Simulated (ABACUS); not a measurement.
The system is Cu3Pd.

```
Pd Cu
1.0
     3.69000    0.00000    0.00000
     0.00000    3.69000    0.00000
     0.00000    0.00000    3.69000
Pd Cu
1 3
Direct
  0.00000 0.00000 0.00000
  0.50000 0.50000 0.00000
  0.50000 0.00000 0.50000
  0.00000 0.50000 0.50000
```

```yaml
Program: ABACUS 3.10.1
Task: single point
Functional: PBE
Potentials_or_basis: PseudoDojo NC SR 0.4.1 PBE standard
Cutoff: 1252 eV
Density_cutoff: 5007 eV
Basis: plane waves
k_mesh: 7 × 7 × 7
Occupations: fermi-dirac, width 0.05 eV
Spin: no spin polarisation
```

On this cell: pressure 3.8 GPa; largest force zero by symmetry; band gap on the k mesh none (metal or under the smearing width).

The same run follows on a disturbed copy (atoms moved at random, drawn with an rms of 0.05 Å):

```
Pd Cu
1.0
     3.69000    0.00000    0.00000
     0.00000    3.69000    0.00000
     0.00000    0.00000    3.69000
Pd Cu
1 3
Direct
  0.99602 0.00805 0.00156
  0.50065 0.50391 0.00011
  0.48824 0.99685 0.49479
  0.99401 0.48020 0.49675
```

Q: What does the disturbed cell give?

A: The energy (extrapolated to zero smearing) moves by +10.4 meV/atom; pressure 4.3 GPa; largest force 0.715 eV/Å; band gap on the k mesh none (metal or under the smearing width).

Forces in eV/Å, atoms in the order of the input:
```
Pd  -0.061 -0.629 -0.236
Cu  -0.147  0.030 -0.085
Cu   0.203 -0.104  0.185
Cu   0.004  0.702  0.136
```

Stress tensor (GPa, compression positive):
```
 4.06 -0.14  0.08
-0.14  4.25  0.20
 0.08  0.20  4.59
```

Caveats: this set's palladium file may shift the pressure by some GPa.

Cost: of two timed runs behind this (PBE single point; inputs of 4 atoms), the shorter took 57 s of wall time and the longer 10 min, on 4 MPI ranks of Intel Xeon Platinum 8259CL (Skylake/Cascade Lake). Launch command: `OMP_NUM_THREADS=1 mpirun -np 4 abacus > log`. The hosts were shared with other jobs.
